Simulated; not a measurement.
NbB2 under compression and expansion

```cif
data_structure
_symmetry_space_group_name_H-M 'P6/mmm'
_symmetry_Int_Tables_number 191
_cell_length_a 3.1100
_cell_length_b 3.1100
_cell_length_c 3.2700
_cell_angle_alpha 90.000
_cell_angle_beta 90.000
_cell_angle_gamma 120.000
_cell_volume 27.39
loop_
_atom_site_label
_atom_site_type_symbol
_atom_site_symmetry_multiplicity
_atom_site_Wyckoff_symbol
_atom_site_fract_x
_atom_site_fract_y
_atom_site_fract_z
_atom_site_occupancy
Nb1 Nb 1 a 0.00000 0.00000 0.00000 1
B1 B 2 d 0.33333 0.66667 0.50000 1
```

The runs use the primitive cell with vectors (3.110, 0.000, 0.000), (-1.555, 2.693, 0.000), (0.000, 0.000, 3.270) Å, to which the k mesh refers.

The cell is COD entry 1510778, as deposited and not checked against the literature; nothing was relaxed.

Spin polarisation is left out, and whether a magnetic state lies lower isn't shown here.

Methods: DFT, PBEsol, all-electron LAPW, scalar-relativistic; DFT, PBEsol, PAW with the program's default frozen-core files, scalar-relativistic.

For LAPW: a Γ-centred 15×15×13 k mesh, Fermi–Dirac smearing of 0.08 eV, basis error target 1 meV/atom, no spin polarisation. PAW takes a cutoff of 420 eV at this cell (files made with PBE, cores remade for this functional). The runs share mesh, smearing and spin set-up. Plane-wave (PAW) pressures include the program's estimate of the Pulay term.

The cell above is scaled evenly, with fractional coordinates and shape held.

| V/V(cell) | V (Å³/atom) | P, LAPW (GPa) | P, PAW (GPa) |
| --- | --- | --- | --- |
| 0.9400 | 8.582 | 19.70 | 19.74 |
| 0.9600 | 8.765 | 12.02 | 12.07 |
| 0.9800 | 8.948 | 5.08 | 5.13 |
| 0.9900 | 9.039 | 1.87 | 1.91 |
| 1.0000 | 9.130 | -1.19 | -1.15 |
| 1.0100 | 9.221 | -4.10 | -4.06 |
| 1.0200 | 9.313 | -6.87 | -6.83 |
| 1.0400 | 9.495 | -12.01 | -11.97 |
| 1.0600 | 9.678 | -16.66 | -16.63 |

Question: What do Birch–Murnaghan fits to the pressures give?

Answer: LAPW: V0 = 9.09 Å³/atom, B0 = 303 GPa, B0′ = 4.0; PAW: V0 = 9.10 Å³/atom, B0 = 303 GPa, B0′ = 4.0.

PAW's V0 lies 0.01 % from the all-electron value and its B0 0.0 %. With shape and internal coordinates held, B0 is an upper bound to the relaxed modulus.

Run times: 18 timed runs behind this (inputs of 3 atoms) took 4.3 to 42 s of wall time each (median 27 s), on one thread of Arm Neoverse V1 or Arm Neoverse V2. Launch command: `dft run input.yaml --threads 1 --pin off --max-ram 4096MiB --backend cpu --events-out ev --progress --plain --runs-dir out`. The hosts were shared, and the program was a development build.
